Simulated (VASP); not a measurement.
Li2Se in VASP: convergence with PREC

Input of the first run (PREC Low); the others differ in this setting and in those tied to it:

The input INCAR:

```
SYSTEM = Li2Se
PREC = Low
ENCUT = 520
EDIFF = 1E-6
ISMEAR = 0
SIGMA = 0.02
LREAL = .FALSE.
LASPH = .TRUE.
NELM = 80
ALGO = Fast
ISIF = 2
LWAVE = .FALSE.
LCHARG = .FALSE.
GGA = PE
```

KPOINTS

```
Automatic mesh
0
G
  6 6 6
  0 0 0
```

Contents of POSCAR:

```
Li2Se
1.0
    0.0000000000      3.0025000000      3.0025000000
    3.0025000000      0.0000000000      3.0025000000
    3.0025000000      3.0025000000      0.0000000000
Se Li
1 2
Direct
    0.0024410000      0.0024990000     -0.0001840000
    0.7580890000      0.7452640000      0.7533030000
    0.2505190000      0.2506920000      0.2487240000
```

Potentials or basis: VASP PAW PBE potentials, release 64 (Se, Li_sv).

Launch:

```console
$ cat potpaw_PBE.64/Se/POTCAR potpaw_PBE.64/Li_sv/POTCAR > POTCAR
$ mpirun -np 1 vasp_std > vasp.out
```

The cell isn't the ideal one: atoms moved at random, drawn with an rms of 0.02 Å.

Hardware: 1 thread of AMD EPYC 9R45 (Zen 5), on a shared host.

```tsv
PREC	energy less the tightest run, at zero smearing (meV/atom)	largest force (eV/Å)	SCF cycles	CPU time (s)	peak memory (GiB)
Low	-0.32	0.070	19	37	0.13
Medium	-0.14	0.072	21	31	0.14
Single	-0.25	0.069	18	49	0.13
Normal	-0.01	0.071	19	29	0.15
High	-0.06	0.071	19	53	0.15
Accurate	0.00	0.072	19	54	0.18
```

Against the tightest run, the energy stays within 1 meV/atom from Low on; the largest force stays within 0.005 eV/Å from Low on. The tightest run that finished is the yardstick and may itself not be fully converged.
